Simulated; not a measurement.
# SnSeS: the cost of one run

Program: an electronic-structure code. Level of theory: DFT PBEsol, scalar-relativistic, plane waves, PAW. These are calculated values, not measurements.

**1. The system as given**

Symmetry: P3m1, No. 156, trigonal system. The conventional cell has a = 3.760 Å, b = 3.760 Å, c = 6.364 Å, α = 90.00°, β = 90.00°, γ = 120.00°. Around Sn (site symmetry 3m) lie 3 S at 2.61 Å and 3 Se at 2.69 Å. Se (site symmetry 3m) is surrounded by 3 Sn at 2.69 Å. S (site symmetry 3m) has 3 Sn at 2.61 Å as nearest neighbours.

Structure file:

```xyz
3
Lattice="3.7602 0.0000 0.0000 -1.8801 3.2564 0.0000 0.0000 0.0000 6.3640" Properties=species:S:1:pos:R:3 pbc="T T T"
Sn    0.0000    2.1710    0.0487
Se    0.0000    0.0000    4.8221
S     1.8801    1.0855    1.4933
```

It goes back to an entry of the Materials Project, which need not be the stable form.

No relaxation comes first: the listed cell is the starting point.

**2. The reference: the undisturbed cell on the scan's mesh**

input.yaml

```yaml
crystal:
  lattice:
    - [3.76020271, 0.0, 0.0]
    - [-1.880101355, 3.2564310702, 0.0]
    - [0.0, 0.0, 6.36402501]
  atoms:
    - { symbol: Sn, position: [0.3333333333, 0.6666666667, 0.00764606] }
    - { symbol: Se, position: [0.0, 0.0, 0.7577104] }
    - { symbol: S, position: [0.6666666667, 0.3333333333, 0.23464454] }
basis:
  ecutwfc: 420
kpoints:
  mp_grid: { grid: [9, 9, 6] }
hamiltonian:
  xc: pbesol
scf:
  occupations: { method: gaussian, width: 0.05 }
output:
  forces: true
  stress: true
  eigenvalues: true
```

What time and memory should one allow on 1 thread of an Arm CPU, shared host?

About 12 s, with a peak of 0.4 GiB.
